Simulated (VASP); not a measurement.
# What a denser k mesh costs: relaxation with set parts of the cell free

VASP 6.6.1. In each row only this setting changes. Both runs of a row used the same kind of processor and as many cores (4 or 8) on a shared host; rows can differ in both.

| Material | Functional | Atoms | k mesh, loosest | Irreducible k points | Time (s) | k mesh, tightest | Irreducible k points | Time (s) | Ratio |
|---|---|---|---|---|---|---|---|---|---|
| Ge (sheet) | PBE | 2 | 3 × 3 × 1 | 5 | 43 | 9 × 9 × 1 | 41 | 83 | 2.0 |
| BN (sheet) | PBE | 2 | 7 × 7 × 1 | 25 | 18 | 23 × 23 × 1 | 265 | 98 | 5.5 |
| PtS₂ (sheet) | PBE | 3 | 3 × 3 × 1 | 5 | 34 | 10 × 10 × 1 | 52 | 102 | 3.0 |
| P (sheet) | PBE | 4 | 3 × 2 × 1 | 4 | 36 | 9 × 7 × 1 | 32 | 110 | 3.1 |
| MgI₂ (sheet) | LDA | 3 | 4 × 4 × 1 | 10 | 19 | 14 × 14 × 1 | 100 | 123 | 6.5 |
| InSe (sheet) | PBE | 4 | 3 × 3 × 1 | 5 | 55 | 9 × 9 × 1 | 41 | 166 | 3.0 |
| TaS₂ (sheet) | PBE+D3(BJ) | 3 | 3 × 3 × 1 | 5 | 98 | 10 × 10 × 1 | 52 | 215 | 2.2 |
| TiO₂ (sheet) | PBE | 3 | 4 × 4 × 1 | 10 | 64 | 12 × 12 × 1 | 74 | 230 | 3.6 |
| Bi₂Te₃ (sheet) | PBE | 5 | 3 × 3 × 1 | 5 | 157 | 8 × 8 × 1 | 34 | 525 | 3.3 |

The tightest run takes 2.0 to 6.5 times as long as the loosest, 3.1 times in the median. These times include fixed costs, such as the start and steps that the setting doesn't touch.
